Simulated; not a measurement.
**Random displacements in Al2O3**

Computed with DFT LDA, scalar-relativistic, plane waves, PAW. Cutoff 420 eV, Γ-centred 6×6×6 k-points, Gaussian smearing of 0.05 eV. No spin polarisation. Energies are free energies at this smearing, counted from the undisturbed cell; pressure is positive in compression.

The undisturbed cell (relaxed at this level; this form isn't the usual structure):

```
Al O
1.0
     4.81718   -2.73394    0.00000
     4.81718    2.73394    0.00000
     0.00000    0.00000    4.88929
Al O
4 6
Direct
  0.99357 0.67106 0.93106
  0.32894 0.00643 0.93106
  0.67106 0.99357 0.43106
  0.00643 0.32894 0.43106
  0.78068 0.21932 0.49232
  0.89859 0.65931 0.58665
  0.34069 0.10141 0.58665
  0.65931 0.89859 0.08665
  0.10141 0.34069 0.08665
  0.21932 0.78068 0.99232
```

After a displacement of all atoms with no net shift, the run gives ΔE = 171.3 meV/atom; stress (xx, yy, zz, yz, xz, xy; compression positive) (-3.08, 5.51, 0.92, 2.51, 0.87, 3.61) GPa; gap on the mesh 3.56 eV.

```tsv
atom	Fx (eV/Å)	Fy	Fz
Al1	-1.250	0.896	-2.330
Al2	-2.634	-5.584	-1.389
Al3	2.101	0.472	2.170
Al4	-0.264	1.083	0.118
O5	-0.758	-0.283	-1.362
O6	-0.605	-1.124	-0.463
O7	0.855	-1.118	-3.319
O8	0.086	0.170	1.707
O9	0.774	5.009	4.522
O10	1.696	0.480	0.348
```

(1) Which displacements (Å, in the unstrained cell) and strain were applied?

Results:

(1)
| atom | ux | uy | uz |
| --- | --- | --- | --- |
| Al1 | 0.06 | -0.06 | 0.07 |
| Al2 | -0.02 | 0.13 | 0.01 |
| Al3 | -0.14 | 0.05 | -0.12 |
| Al4 | -0.01 | 0.01 | 0.02 |
| O5 | -0.04 | 0.00 | 0.07 |
| O6 | 0.01 | 0.08 | 0.01 |
| O7 | 0.01 | 0.13 | 0.12 |
| O8 | -0.05 | -0.03 | -0.14 |
| O9 | 0.16 | -0.19 | -0.04 |
| O10 | 0.01 | -0.12 | 0.00 |
The cell is not strained.

Cost: 1 run of about 1.3 core-minutes, on Intel Xeon Processor @ 2.50GHz (Skylake/Cascade Lake) (shared hosts).